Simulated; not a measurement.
GdZn:

```xyz
2
Lattice="3.6180 0.0000 0.0000 0.0000 3.6180 0.0000 0.0000 0.0000 3.6180" Properties=species:S:1:pos:R:3 pbc="T T T"
Gd    0.0000    0.0000    0.0000
Zn    1.8090    1.8090    1.8090
```

Base run:

| Property | Result |
| --- | --- |
| Program | unnamed code |
| Functional | PBEsol |
| Potentials or basis | all-electron LAPW, scalar-relativistic |
| Cutoff | 197 eV |
| Density cutoff | 789 eV |
| Basis error allowed | 0.001 eV/atom |
| k mesh | 7 × 7 × 7 |
| Occupations | fermi-dirac, width 0.05 eV |
| Spin | collinear spin, ferromagnetic start |
| Starting moments | [7.0, 0.0] μB |

Its results: pressure -3.7 GPa; net moment 7.43 μB per cell; site moments Gd +7.22; Zn +0.04 μB.

Q: The run is repeated on the same cell with these changes: functional from PBEsol to LDA. What comes out?

A: Pressure -6.0 GPa; net moment 7.34 μB per cell; site moments Gd +7.16; Zn +0.04 μB.

LDA binds more tightly than PBEsol, so the same cell stands under less pressure.

Caveats: an open f shell can end in a state above the lowest.

Not every run made on this cell is shown here.

Wall-clock times with 2 atoms in the input: PBEsol single point, 17 s on 2 threads of Intel Xeon Platinum 8259CL (Skylake/Cascade Lake); LDA band structure, 25 s on 2 threads of Arm Neoverse N1. This isn't a like-for-like benchmark. The hosts were shared, and the program was a development build.
